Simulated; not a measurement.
**Ti2CN under changes of volume**

One of the cells (9.832 Å³/atom); the others are scaled copies at fixed shape and fractional positions:

```
CELL_PARAMETERS angstrom
1.51362 0.87389 4.95553
-1.51362 0.87389 4.95553
0.00000 -1.74778 4.95553
ATOMIC_POSITIONS crystal
Ti 0.25077 0.25077 0.25077
Ti 0.74923 0.74923 0.74923
N 0.50000 0.50000 0.50000
C 0.00000 0.00000 0.00000
```

The cell comes from a database or a generator and needn't be the stable form of this composition.

* Program: an electronic-structure code
* Functional: PBE
* Potentials or basis: built-in PAW
* Cutoff: 420 eV (not typed: the program's choice for these potentials)
* k mesh: 10 × 10 × 10
* Occupations: fermi-dirac, width 0.05 eV
* Spin: no spin polarisation

| volume (Å³/atom) | energy over the lowest point (meV/atom) | pressure (GPa) | largest force (eV/Å) |
| --- | --- | --- | --- |
| 9.242 | 36.63 | 19.9 | 0.162 |
| 9.439 | ? | ? | ? |
| 9.636 | 4.61 | 6.7 | 0.075 |
| 9.832 | 0.00 | 1.0 | 0.034 |
| 10.029 | 2.02 | -4.1 | 0.003 |
| 10.226 | 9.99 | -8.7 | 0.039 |
| 10.422 | 23.36 | -12.9 | 0.072 |

Problem. What does the run at 9.439 Å³/atom give?

Solution. Energy over the lowest point 16.56 meV/atom; pressure 12.9 GPa; largest force 0.117 eV/Å.

Worked out: A Birch-Murnaghan fit of order 3 (a polynomial in V^(-2/3)) to the other rows has its minimum at 9.87 Å³/atom with B0 = V·E''(V) = 265 GPa and B' = 4.0 at fixed shape and positions, which overstates the stiffness. It gives 16.56 meV/atom at 9.439 Å³/atom, against the run's 16.56, and -dE/dV = 12.9 GPa, against 12.9.

Energies are extrapolated to zero smearing.

Timing: 7 timed runs behind this (PBE single point; inputs of 4 atoms) needed 2.6 to 5.4 s of wall time each (median 3.5 s), on 2 threads of Intel Xeon at 2.7 GHz. Launch command: `dft run input.yaml --threads 2 --pin off --max-ram 5120MiB --backend cpu --events-out ev --progress --plain --runs-dir out`. The hosts were shared, and the program was a development build.
